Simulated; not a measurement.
This is a relaxation of cell and atoms with a PAW code on In2S3 (R-3c) from a database structure; the level of theory is PBE. The input holds the cell as the database lists it.

```yaml
crystal:
  lattice:
    - [3.3015447608, 1.9061477564, 5.9097379814]
    - [-3.3015447608, 1.9061477564, 5.9097379814]
    - [0.0, -3.8122955128, 5.9097379814]
  atoms:
    - { symbol: In, position: [0.85472191, 0.85472191, 0.85472191] }
    - { symbol: In, position: [0.64527809, 0.64527809, 0.64527809] }
    - { symbol: In, position: [0.14527809, 0.14527809, 0.14527809] }
    - { symbol: In, position: [0.35472191, 0.35472191, 0.35472191] }
    - { symbol: S, position: [0.04914373, 0.75, 0.45085627] }
    - { symbol: S, position: [0.75, 0.45085627, 0.04914373] }
    - { symbol: S, position: [0.45085627, 0.04914373, 0.75] }
    - { symbol: S, position: [0.95085627, 0.25, 0.54914373] }
    - { symbol: S, position: [0.54914373, 0.95085627, 0.25] }
    - { symbol: S, position: [0.25, 0.54914373, 0.95085627] }
kpoints:
  mp_grid: { grid: [4, 4, 4] }
hamiltonian:
  xc: pbe
scf:
  occupations: { method: fermi_dirac, width: 0.02 }
relax:
  f_tol: 0.005
  cell: {}
output:
  write_density: true
  write_potential: true
  elf: true
  volumetric_format: npy
```

The trajectory has 6 recorded frames, each with fractional positions and then forces in eV/Å along x, y and z. The last, and any step after a large change of cell, is solved on a basis re-selected at its cell; pressure is positive in compression.

Step 1: energy 0.0 meV/atom from step 1, largest force component 0.037 eV/Å, pressure +2.06 GPa; a = 7.033 Å, b = 7.033 Å, c = 7.033 Å, α = 56.00°, β = 56.00°, γ = 56.00°
```
In 0.8547 0.8547 0.8547     0.000   0.000   0.013
In 0.6453 0.6453 0.6453     0.000   0.000  -0.013
In 0.1453 0.1453 0.1453     0.000   0.000  -0.013
In 0.3547 0.3547 0.3547     0.000   0.000   0.013
S  0.0491 0.7500 0.4509    -0.019  -0.032   0.000
S  0.7500 0.4509 0.0491    -0.019   0.032   0.000
S  0.4509 0.0491 0.7500     0.037   0.000   0.000
S  0.9509 0.2500 0.5491     0.019   0.032   0.000
S  0.5491 0.9509 0.2500    -0.037   0.000   0.000
S  0.2500 0.5491 0.9509     0.019  -0.032   0.000
```

Step 2: energy -2.7 meV/atom from step 1, largest force component 0.036 eV/Å, pressure -0.96 GPa; a = 7.136 Å, b = 7.136 Å, c = 7.136 Å, α = 55.89°, β = 55.89°, γ = 55.89°
```
In 0.8555 0.8555 0.8555     0.000   0.000  -0.036
In 0.6445 0.6445 0.6445     0.000   0.000   0.036
In 0.1445 0.1445 0.1445     0.000   0.000   0.036
In 0.3555 0.3555 0.3555     0.000   0.000  -0.036
S  0.0478 0.7500 0.4522    -0.010  -0.017   0.000
S  0.7500 0.4522 0.0478    -0.010   0.017   0.000
S  0.4522 0.0478 0.7500     0.020   0.000   0.000
S  0.9522 0.2500 0.5478     0.010   0.017   0.000
S  0.5478 0.9522 0.2500    -0.020   0.000   0.000
S  0.2500 0.5478 0.9522     0.010  -0.017   0.000
```

**Question.** How does the relaxation go on, and where does it end?

**Answer.**
Step 3: energy -3.8 meV/atom from step 1, largest force component 0.011 eV/Å, pressure -0.04 GPa; a = 7.095 Å, b = 7.095 Å, c = 7.095 Å, α = 56.04°, β = 56.04°, γ = 56.04°
```
In 0.8554 0.8554 0.8554     0.000   0.000  -0.011
In 0.6446 0.6446 0.6446     0.000   0.000   0.011
In 0.1446 0.1446 0.1446     0.000   0.000   0.011
In 0.3554 0.3554 0.3554     0.000   0.000  -0.011
S  0.0475 0.7500 0.4525     0.003   0.005   0.000
S  0.7500 0.4525 0.0475     0.003  -0.005   0.000
S  0.4525 0.0475 0.7500    -0.006   0.000   0.000
S  0.9525 0.2500 0.5475    -0.003  -0.005   0.000
S  0.5475 0.9525 0.2500     0.006   0.000   0.000
S  0.2500 0.5475 0.9525    -0.003   0.005   0.000
```

Step 4: energy -3.8 meV/atom from step 1, largest force component 0.018 eV/Å, pressure +0.01 GPa; a = 7.093 Å, b = 7.093 Å, c = 7.093 Å, α = 56.04°, β = 56.04°, γ = 56.04°
```
In 0.8551 0.8551 0.8551     0.000   0.000  -0.009
In 0.6449 0.6449 0.6449     0.000   0.000   0.009
In 0.1449 0.1449 0.1449     0.000   0.000   0.009
In 0.3551 0.3551 0.3551     0.000   0.000  -0.009
S  0.0482 0.7500 0.4518    -0.009  -0.016   0.000
S  0.7500 0.4518 0.0482    -0.009   0.016   0.000
S  0.4518 0.0482 0.7500     0.018   0.000   0.000
S  0.9518 0.2500 0.5482     0.009   0.016   0.000
S  0.5482 0.9518 0.2500    -0.018   0.000   0.000
S  0.2500 0.5482 0.9518     0.009  -0.016   0.000
```

Step 5: energy -3.8 meV/atom from step 1, largest force component 0.003 eV/Å, pressure 0.00 GPa; a = 7.094 Å, b = 7.094 Å, c = 7.094 Å, α = 56.03°, β = 56.03°, γ = 56.03°
```
In 0.8552 0.8552 0.8552     0.000   0.000  -0.003
In 0.6448 0.6448 0.6448     0.000   0.000   0.003
In 0.1448 0.1448 0.1448     0.000   0.000   0.003
In 0.3552 0.3552 0.3552     0.000   0.000  -0.003
S  0.0479 0.7500 0.4521    -0.001  -0.002   0.000
S  0.7500 0.4521 0.0479    -0.001   0.002   0.000
S  0.4521 0.0479 0.7500     0.002   0.000   0.000
S  0.9521 0.2500 0.5479     0.001   0.002   0.000
S  0.5479 0.9521 0.2500    -0.002   0.000   0.000
S  0.2500 0.5479 0.9521     0.001  -0.002   0.000
```

Step 6: energy -3.9 meV/atom from step 1, largest force component 0.003 eV/Å, pressure 0.00 GPa; a = 7.094 Å, b = 7.094 Å, c = 7.094 Å, α = 56.03°, β = 56.03°, γ = 56.03°
```
In 0.8552 0.8552 0.8552     0.000   0.000  -0.003
In 0.6448 0.6448 0.6448     0.000   0.000   0.003
In 0.1448 0.1448 0.1448     0.000   0.000   0.003
In 0.3552 0.3552 0.3552     0.000   0.000  -0.003
S  0.0479 0.7500 0.4521    -0.001  -0.002   0.000
S  0.7500 0.4521 0.0479    -0.001   0.002   0.000
S  0.4521 0.0479 0.7500     0.002   0.000   0.000
S  0.9521 0.2500 0.5479     0.001   0.002   0.000
S  0.5479 0.9521 0.2500    -0.002   0.000   0.000
S  0.2500 0.5479 0.9521     0.001  -0.002   0.000
```

In 5 steps the volume changed by +2.7 %; between the first SCF and the last, each on a basis chosen for its cell, the energy fell by 3.9 meV an atom. At the end: the symmetry is R-3c (No. 167, trigonal); a = 6.664 Å, c = 17.879 Å in the conventional setting, 22.92 Å³ an atom. In has 6 S at 2.59–2.73 Å; S has 4 In at 2.59–2.73 Å.

Command: `dft run input.yaml --threads 2 --pin off --max-ram 20275MiB --backend cpu --events-out ev --progress --plain --runs-dir out`. Wall time 18 s on 2 threads of AMD EPYC 7R13 Processor (Zen 3), with other jobs on the host, load about 4.0 per core; peak host memory 0.63 GiB.

Spin-unpolarised throughout; all numbers are computed.
